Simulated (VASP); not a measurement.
SnS:

```
CELL_PARAMETERS angstrom
2.07400 -5.74000 0.00000
2.07400 5.74000 0.00000
0.00000 0.00000 4.17700
ATOMIC_POSITIONS crystal
Sn 0.88000 0.12000 0.25000
Sn 0.12000 0.88000 0.75000
S 0.65100 0.34900 0.25000
S 0.34900 0.65100 0.75000
```

Measurements of this composition are mostly on another form, of space group No. 62.

```yaml
Program: VASP 6.6.1
Task: relaxation of cell and atoms
Functional: PBE
Potentials_or_basis: VASP PAW PBE potentials, release 64 (Sn_d, S)
Cutoff: 600 eV
k_mesh: 10 × 10 × 8
Occupations: gaussian, width 0.02 eV
Spin: no spin polarisation
```

At the start: pressure -1.4 GPa; volume 24.86 Å³/atom.

Question: How do energy, volume and symmetry change on relaxing?

Answer: Over 15 steps the energy falls by 12.2 meV/atom and the volume is 25.04 Å³/atom (+0.7 %); space group Cmcm (No. 63, to 0.05 Å).

The path:
```tsv
step	energy change (eV)	largest force (eV/Å)	pressure (GPa)	volume (Å³)
1	0.0000	0.4248	-1.39	99.45
2	-0.0253	0.1514	0.68	96.38
3	-0.0253	0.1604	0.61	96.47
4	-0.0343	0.1668	0.42	97.05
5	-0.0380	0.1752	0.25	97.73
6	-0.0454	0.1048	0.04	98.85
7	-0.0481	0.0243	-0.14	100.09
8	-0.0481	0.0279	-0.13	100.05
9	-0.0485	0.0148	0.10	99.85
10	-0.0485	0.0120	0.08	99.87
11	-0.0486	0.0164	0.01	100.06
12	-0.0486	0.0077	0.03	100.00
13	-0.0486	0.0073	-0.01	100.10
14	-0.0486	0.0073	-0.02	100.13
15	-0.0486	0.0024	-0.01	100.14
```

Final structure:
```
Sn S
1.0
     2.05993   -5.89892    0.00000
     2.05993    5.89892    0.00000
     0.00000    0.00000    4.12073
Sn S
2 2
Direct
  0.87167 0.12833 0.25000
  0.12833 0.87167 0.75000
  0.65132 0.34868 0.25000
  0.34868 0.65132 0.75000
```

Cost: the PBE cell relaxation behind this (4 atoms in its input) took 40 min on one MPI rank of Intel Xeon 6975P-C (Granite Rapids). The command was `mpirun -np 1 vasp_std > vasp.out`. The host was shared with other jobs, which can slow a run.
